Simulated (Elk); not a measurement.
# Ge (Fd-3m) in Elk: reference runs

Reference runs on Ge: the cell as given and a disturbed copy.

Program: Elk 11.2.3 (patched build). These are calculated values, not measurements. Logs are shortened: lines on timing, memory, paths and dates and some standing lists are left out, and cuts for length are marked.

**Measured values to compare with.**

From “Electronic and optical properties of SixGe1-x-ySny alloys lattice-matched to Ge”, 2021, arxiv:2109.02782, for a bulk crystal of Ge at 293 K: band gap 0.666 eV (indirect).

The results are compared with them further down.

## (1) The structure

It takes space group Fd-3m (No. 227, cubic). The conventional cell has a = 5.658 Å, b = 5.658 Å, c = 5.658 Å, α = 90.00°, β = 90.00°, γ = 90.00°. Ge (site symmetry -43m) has 4 Ge at 2.45 Å as nearest neighbours.

## (2) Single point, PBEsol

The input, elk.in:

```
tasks
  0
  33
  43
  53

xctype
  22

rgkmax
  10.0

gmaxvr
  20.0

lmaxapw
  10

lmaxo
  8

nrmtscf
  1.5

nxlo
  2

lorbcnd
  .true.

nempty
  8

epspot
  1e-06

epsengy
  1e-05

maxscl
  120

stype
  3

swidth
  0.001837466

tforce
  .true.

plot3d
  0 0 0
  1 0 0
  0 1 0
  0 0 1
  21 21 21

tshift
  .false.

sppath
  './'

avec
  0.00000000000 5.34586513122 5.34586513122
  5.34586513122 0.00000000000 5.34586513122
  5.34586513122 5.34586513122 0.00000000000

atoms
  1
  'Ge.in'
  2
  0.7500000000 0.7500000000 0.7500000000   0.000 0.000 0.000
  0.5000000000 0.5000000000 0.5000000000   0.000 0.000 0.000

ngridk
  8 8 8
```

The input, Ge.in:

```
 'Ge'                                       : spsymb
 'germanium'                                : spname
  -32.0000                                  : spzn
   132414.6196                              : spmass
  0.353553E-06    2.1600    46.1060    500    : rminsp, rmt, rmaxsp, nrmt
  12                                        : nstsp
   1   0   1   2.00000  T                   : nsp, lsp, ksp, occsp, spcore
   2   0   1   2.00000  T
   2   1   1   2.00000  T
   2   1   2   4.00000  T
   3   0   1   2.00000  T
   3   1   1   2.00000  T
   3   1   2   4.00000  T
   3   2   2   4.00000  F
   3   2   3   6.00000  F
   4   0   1   2.00000  F
   4   1   1   1.00000  F
   4   1   2   1.00000  F
   1                                        : apword
    0.1500   0  F                           : apwe0, apwdm, apwve
   0                                        : nlx
   5                                        : nlorb
   0   2                                    : lorbl, lorbord
    0.1500   0  F                           : lorbe0, lorbdm, lorbve
    0.1500   1  F
   1   2                                    : lorbl, lorbord
    0.1500   0  F                           : lorbe0, lorbdm, lorbve
    0.1500   1  F
   2   2                                    : lorbl, lorbord
    0.1500   0  F                           : lorbe0, lorbdm, lorbve
    0.1500   1  F
   2   2                                    : lorbl, lorbord
    0.1500   0  F                           : lorbe0, lorbdm, lorbve
   -1.0759   0  T
   0   2                                    : lorbl, lorbord
    0.1500   0  F                           : lorbe0, lorbdm, lorbve
   -0.4380   0  T
```

Potentials or basis: APW+lo converged.

The run is started by

```
> OMP_NUM_THREADS=2 elk
```

INFO.OUT:

```text
┌─────────────────────────┐
│ Elk code version 11.2.3 │
└─────────────────────────┘

All units are atomic (Hartree, Bohr, etc.)

┌─────────────────────────────────────────────────┐
│ Ground-state run starting from atomic densities │
└─────────────────────────────────────────────────┘

Lattice vectors :
   0.000000000       5.345865131       5.345865131
   5.345865131       0.000000000       5.345865131
   5.345865131       5.345865131       0.000000000

Reciprocal lattice vectors :
 -0.5876677725      0.5876677725      0.5876677725
  0.5876677725     -0.5876677725      0.5876677725
  0.5876677725      0.5876677725     -0.5876677725

Unit cell volume      :    305.5511970
Brillouin zone volume :   0.8118122786

Muffin-tin inner radius fraction :   0.1000000000E-01

Nuclei treated as point charges

Species : 1 (Ge)
 parameters loaded from : Ge.in
 name : germanium
 nuclear charge    :   -32.00000000
 electronic charge :    32.00000000
 atomic mass :    132414.6196
 muffin-tin radius :    2.160000000
 number of radial points in muffin-tin :    749
 inner part over the whole radius :   0.9973885228E-02
 number on inner part of muffin-tin    :    534
 approximate nuclear radius :   0.7637961215E-04
 number of mesh points to nuclear radius :    271
 atomic positions (lattice), magnetic fields (Cartesian) :
  1 :  -0.25000000 -0.25000000 -0.25000000    0.00000000  0.00000000  0.00000000
  2 :   0.50000000  0.50000000  0.50000000    0.00000000  0.00000000  0.00000000

Total number of atoms per unit cell :    2
Total muffin-tin volume :    84.42670858
 ratio of muffin-tin to unit cell volume :   0.2763095331

Spin treatment :
 spin-unpolarised

Number of Bravais lattice symmetries :   48
Number of crystal symmetries         :   48
Crystal has no inversion symmetry
Complex Hermitian eigensolver will be used

k-point grid :      8     8     8
k-point offset :    0.000000000       0.000000000       0.000000000
k-point set is reduced with full crystal symmetry group
Total number of k-points :       29

Muffin-tin radius times maximum |G+k| :    10.00000000
 using average radius
Maximum |G+k| for APW functions       :    4.629629630
Maximum (1/2)|G+k|²                   :    10.71673525
Maximum |G| for potential and density :    20.00000000
Constant for pseudocharge density :   11
 order of it for each species :   18
 order of it for pair densities of each species (exact exchange by exxq0 0: 20) :   18
Radial integration step length :    1

G-vector grid sizes :     49    49    49
Number of G-vectors :    41151

Maximum angular momentum used for
 APW functions            :   10
 outer part of muffin-tin :    8
 inner part of muffin-tin :    2

Total nuclear charge    :   -64.00000000
Total core charge       :    36.00000000
Total valence charge    :    28.00000000
Total excess charge     :    0.000000000
Total electronic charge :    64.00000000

Effective Wigner radius, rₛ :    1.044572213

Number of empty states         :     16
Total number of valence states :     31
Total number of core states    :     36

Conduction state local-orbitals added automatically
Third-order local-orbitals added for an l without core states : F
Total number of local-orbitals :    224

Exchange-correlation functional :     22     0     0
 PBEsol, Phys. Rev. Lett. 100, 136406 (2008)
 gradient requirement :    1
 generalised gradient approximation (GGA)

Smearing type :    3
[... 16 lines left out ...]

Energies :
 Fermi                       :     0.11680861842650
 sum of occupied eigenvalues :     -2419.9276241124
 electron kinetic            :      4282.1001528658
 core electron kinetic       :      3968.6475681210
 Coulomb                     :     -8321.2566893464
 Coulomb potential           :     -6493.3889752376
 nuclear-nuclear             :     -515.92034795147
 electron-nuclear            :     -9127.3873523915
 Madelung                    :     -5074.5622017276
 xc potential                :     -208.63880174058
 exchange                    :     -152.80437571704
 correlation                 :     -3.5639967007778
 electron entropic           :    -0.11884092534384E-04
 total energy                :     -4195.5249207825

Density of states at Fermi energy :   0.9598436233
 (states/Hartree/unit cell)

Estimated indirect band gap :   0.6464577414E-02
 from k-point 1 to k-point 1
Estimated direct band gap   :   0.6464577414E-02
 at k-point 1

Charges :
 core                        :    36.00000000
 valence                     :    28.00000000
 interstitial                :    3.977984177
 muffin-tins (core leakage)
  species : 1 (Ge)
   atom 1                    :    30.01100791     (  0.1352820241E-02)
   atom 2                    :    30.01100791     (  0.1352820241E-02)
 total in muffin-tins        :    60.02201582
 total calculated charge     :    63.99734795
 total charge                :    64.00000000
 error                       :   0.2652048122E-02

┌─────────────────┐
│ Loop number : 2 │
└─────────────────┘

Energies :
 Fermi                       :     0.11760730083222
 sum of occupied eigenvalues :     -2419.8932161041
 electron kinetic            :      4281.7344744264
 core electron kinetic       :      3968.4189189672
 Coulomb                     :     -8321.2796660118
 Coulomb potential           :     -6493.3871371091
 nuclear-nuclear             :     -515.92034795147
 electron-nuclear            :     -9127.4338185646
 Madelung                    :     -5074.5860974573
 xc potential                :     -208.24055342144
 exchange                    :     -152.80575659677
 correlation                 :     -3.5640203012018
 electron entropic           :    -0.12031233872783E-04
 total energy                :     -4195.9149805146

Density of states at Fermi energy :   0.9739749682
 (states/Hartree/unit cell)

Estimated indirect band gap :   0.6393309002E-02
 from k-point 1 to k-point 1
Estimated direct band gap   :   0.6393309002E-02
 at k-point 1

Charges :
 core                        :    36.00000000
 valence                     :    28.00000000
 interstitial                :    3.978269445
 muffin-tins (core leakage)
  species : 1 (Ge)
   atom 1                    :    30.01086528     (  0.1352280395E-02)
   atom 2                    :    30.01086528     (  0.1352280395E-02)
 total in muffin-tins        :    60.02173055
 total calculated charge     :    63.99734883
 total charge                :    64.00000000
 error                       :   0.2651167046E-02

RMS change in Kohn-Sham potential (target) :   0.1051296045     (  0.1000000000E-05)
Absolute change in total energy (target)   :   0.3900597321     (  0.1000000000E-04)

[... 12 loops left out; their totals and residuals stand in TOTENERGY.OUT and RMSDVS.OUT ...]

┌──────────────────┐
│ Loop number : 15 │
└──────────────────┘

Energies :
 Fermi                       :     0.20707056783268
 sum of occupied eigenvalues :     -2415.0494275509
 electron kinetic            :      4283.3482942690
 core electron kinetic       :      3968.7323208735
 Coulomb                     :     -8322.0708173180
 Coulomb potential           :     -6493.2143456316
 nuclear-nuclear             :     -515.92034795147
 electron-nuclear            :     -9129.0542601023
 Madelung                    :     -5075.4636445022
 xc potential                :     -205.18337618839
 exchange                    :     -152.85786499880
 correlation                 :     -3.5654273756727
 electron entropic           :    -0.33951705592127E-04
 total energy                :     -4195.1458493751

Density of states at Fermi energy :    3.119748367
 (states/Hartree/unit cell)

Estimated indirect band gap :   0.4395855494E-02
 from k-point 1 to k-point 5
Estimated direct band gap   :   0.4912324714E-01
 at k-point 2

Charges :
 core                        :    36.00000000
 valence                     :    28.00000000
 interstitial                :    4.010912120
 muffin-tins (core leakage)
  species : 1 (Ge)
   atom 1                    :    29.99454394     (  0.1314607004E-02)
   atom 2                    :    29.99454394     (  0.1314607004E-02)
 total in muffin-tins        :    59.98908788
 total calculated charge     :    63.99740576
 total charge                :    64.00000000
 error                       :   0.2594243409E-02

RMS change in Kohn-Sham potential (target) :   0.5254696748E-08 (  0.1000000000E-05)
Absolute change in total energy (target)   :   0.6061284694E-05 (  0.1000000000E-04)

Convergence targets achieved

┌──────────────────┐
│ Loop number : 16 │
└──────────────────┘

Energies :
 Fermi                       :     0.20707056998444
 sum of occupied eigenvalues :     -2415.0494276189
 electron kinetic            :      4283.3482941454
 core electron kinetic       :      3968.7323207950
 Coulomb                     :     -8322.0708172727
 Coulomb potential           :     -6493.2143456383
 nuclear-nuclear             :     -515.92034795147
 electron-nuclear            :     -9129.0542599976
 Madelung                    :     -5075.4636444536
 xc potential                :     -205.18337612602
 exchange                    :     -152.85786499723
 correlation                 :     -3.5654273759651
 electron entropic           :    -0.33951715533009E-04
 total energy                :     -4195.1458494522

Density of states at Fermi energy :    3.119749356
 (states/Hartree/unit cell)

Estimated indirect band gap :   0.4395852192E-02
 from k-point 1 to k-point 5
Estimated direct band gap   :   0.4912324489E-01
 at k-point 2

Charges :
 core                        :    36.00000000
 valence                     :    28.00000000
 interstitial                :    4.010912126
 muffin-tins (core leakage)
  species : 1 (Ge)
   atom 1                    :    29.99454394     (  0.1314606998E-02)
   atom 2                    :    29.99454394     (  0.1314606998E-02)
 total in muffin-tins        :    59.98908787
 total calculated charge     :    63.99740576
 total charge                :    64.00000000
 error                       :   0.2594243400E-02

┌──────────────────────────────┐
│ Self-consistent loop stopped │
└──────────────────────────────┘

Warning : core states of species 1 leak from the muffin-tin :   0.1314606998E-02

Wrote STATE.OUT

Warning : forces can be off the total's slope at a low rgkmax or by a GGA

Forces :
 species :    1 (Ge)
  atom :    1
   Hellmann-Feynman          :     0.00000000   -0.00000000   -0.00000000
   IBS                       :    -0.00000000    0.00000000    0.00000000
   total force               :    -0.00000000   -0.00000000    0.00000000
   total magnitude           :     0.00000000
  atom :    2
   Hellmann-Feynman          :    -0.00000000   -0.00000000   -0.00000000
   IBS                       :     0.00000000    0.00000000    0.00000000
   total force               :     0.00000000    0.00000000    0.00000000
   total magnitude           :     0.00000000
```

It took 2 min on 2 threads of Arm Neoverse V2, shared host; peak memory 0.21 GiB.

What came out:

```yaml
Free_energy: -114155.7341 eV
Band_gap_on_the_k_mesh: none (metal or under the smearing width)
Density_of_states_at_the_Fermi_level: 0.11 states/eV per cell
```

Caveat: this crystal is a semiconductor, whose small gap the functional closes, so the metal is an error of the method; forces at this basis size can be off by some per cent; some core charge leaks from the spheres.

## (3) Single point, PBEsol (atoms moved at random, drawn with an rms of 0.05 Å)

The input, elk.in:

```
tasks
  0

xctype
  22

rgkmax
  10.0

gmaxvr
  20.0

lmaxapw
  10

lmaxo
  10

nrmtscf
  1.5

nxlo
  2

lorbcnd
  .true.

nempty
  8

epspot
  1e-06

epsengy
  1e-05

maxscl
  120

stype
  3

swidth
  0.001837466

tforce
  .true.

sppath
  './'

avec
  0.00000000000 5.34586513122 5.34586513122
  5.34586513122 0.00000000000 5.34586513122
  5.34586513122 5.34586513122 0.00000000000

atoms
  1
  'Ge.in'
  2
  0.7609660000 0.7332560000 0.7533390000   0.000 0.000 0.000
  0.4934450000 0.4893950000 0.5101500000   0.000 0.000 0.000

ngridk
  8 8 8
```

Ge.in: that of step 2 with these lines changed.

```diff
@@ -4,3 +4,3 @@
    132414.6196                              : spmass
-  0.353553E-06    2.1600    46.1060    500    : rminsp, rmt, rmaxsp, nrmt
+  0.353553E-06    2.1100    46.1060    500    : rminsp, rmt, rmaxsp, nrmt
   12                                        : nstsp
```

Potentials or basis: APW+lo converged.

The run is started by

```
> OMP_NUM_THREADS=2 elk
```

INFO.OUT:

```text
┌─────────────────────────┐
│ Elk code version 11.2.3 │
└─────────────────────────┘

All units are atomic (Hartree, Bohr, etc.)

┌─────────────────────────────────────────────────┐
│ Ground-state run starting from atomic densities │
└─────────────────────────────────────────────────┘

Lattice vectors :
   0.000000000       5.345865131       5.345865131
   5.345865131       0.000000000       5.345865131
   5.345865131       5.345865131       0.000000000

Reciprocal lattice vectors :
 -0.5876677725      0.5876677725      0.5876677725
  0.5876677725     -0.5876677725      0.5876677725
  0.5876677725      0.5876677725     -0.5876677725

Unit cell volume      :    305.5511970
Brillouin zone volume :   0.8118122786

Muffin-tin inner radius fraction :   0.1000000000E-01

Nuclei treated as point charges

Species : 1 (Ge)
 parameters loaded from : Ge.in
 name : germanium
[... 226 lines left out ...]
 Coulomb potential           :     -6493.0734276228
 nuclear-nuclear             :     -515.83184151665
 electron-nuclear            :     -9129.2247561187
 Madelung                    :     -5075.5379162415
 xc potential                :     -205.18379670578
 exchange                    :     -152.85789852647
 correlation                 :     -3.5655192366713
 electron entropic           :    -0.33988174446822E-04
 total energy                :     -4195.1451011084
[... 9 lines left out ...]
Charges :
 core                        :    36.00000000
 valence                     :    28.00000000
 interstitial                :    4.282097056
 muffin-tins (core leakage)
  species : 1 (Ge)
   atom 1                    :    29.85895147     (  0.1739554911E-02)
   atom 2                    :    29.85895147     (  0.1739554911E-02)
 total in muffin-tins        :    59.71790294
 total calculated charge     :    63.99652078
 total charge                :    64.00000000
 error                       :   0.3479223328E-02

┌──────────────────────────────┐
│ Self-consistent loop stopped │
└──────────────────────────────┘

Warning : core states of species 1 leak from the muffin-tin :   0.1739554911E-02

Wrote STATE.OUT

Warning : forces can be off the total's slope at a low rgkmax or by a GGA

Forces :
 species :    1 (Ge)
  atom :    1
   Hellmann-Feynman          :     0.01239463   -0.00614033   -0.00926799
   IBS                       :    -0.00397460   -0.00104068    0.00172028
   total force               :     0.00842003   -0.00718101   -0.00754771
   total magnitude           :     0.01339521
  atom :    2
   Hellmann-Feynman          :    -0.01239463    0.00614033    0.00926799
   IBS                       :     0.00397460    0.00104068   -0.00172028
   total force               :    -0.00842003    0.00718101    0.00754771
   total magnitude           :     0.01339521
```

stdout:

```text
┌─────────────────────────────────┐
│ Elk code version 11.2.3 started │
└─────────────────────────────────┘

Info(readinput): the functional depends on the density's gradient
 twice the muffin-tin radial points are taken where nrmtscf is not given

┌──────────────────┐
│ Current task : 0 │
└──────────────────┘

Info(findsymcrys): atomic basis shift (lattice) :
  0.3727945000      0.3886745000      0.3682555000
See GEOMETRY.OUT for new atomic positions

┌──────────────────┐
│ Elk code stopped │
└──────────────────┘
```

Wall time 11 min (2 threads of Arm Neoverse V2, shared host); peak memory 0.38 GiB.

Results:

- Free energy: -114155.7137 eV
- Largest force: 0.689 eV/Å
- Band gap on the k mesh: none (metal or under the smearing width)
- Density of states at the Fermi level: 0.11 states/eV per cell

Forces on the atoms (eV/Å):
```
Ge   0.433 -0.369 -0.388
Ge  -0.433  0.369  0.388
```

Levels at points of the mesh, in eV from the Fermi level:
```tsv
k point	band 12	band 13	band 14	band 15	band 16	band 17
(0.00, 0.00, 0.00)	-0.34	-0.05	0.11	0.14	2.36	2.38
(0.50, 0.00, 0.00)	-7.95	-1.43	-1.40	0.23	3.73	3.76
(0.00, 0.50, 0.00)	-7.56	-1.61	-1.29	0.03	3.41	3.87
(0.50, 0.50, 0.00)	-8.82	-3.16	-3.08	0.53	0.72	9.38
(0.00, 0.00, 0.50)	-7.55	-1.61	-1.29	0.03	3.41	3.86
(0.50, 0.00, 0.50)	-8.83	-3.16	-3.08	0.54	0.71	9.38
(0.00, 0.50, 0.50)	-8.80	-3.17	-3.07	0.52	0.73	9.37
(0.50, 0.50, 0.50)	-7.58	-1.61	-1.28	0.04	3.41	3.88
```

Caveat: forces at this basis size can be off by some per cent; some core charge leaks from the spheres.

## (4) How close it comes

Step 2. Measured gap of Ge: 0.666 eV (indirect; 293 K; “Electronic and optical properties of SixGe1-x-ySny alloys lattice-matched to Ge”, 2021, arxiv:2109.02782). This calculation gives 0.00 eV (-0.67 eV). 3 values of this kind are on record (0.666 to 0.807 eV); this one was drawn at random among those near their median. Spin-orbit coupling on Ge is left out. The value is that of PBEsol on a finite k mesh, which can miss the band edges, without temperature or zero-point motion. Semilocal functionals fall short of measured gaps as a rule.
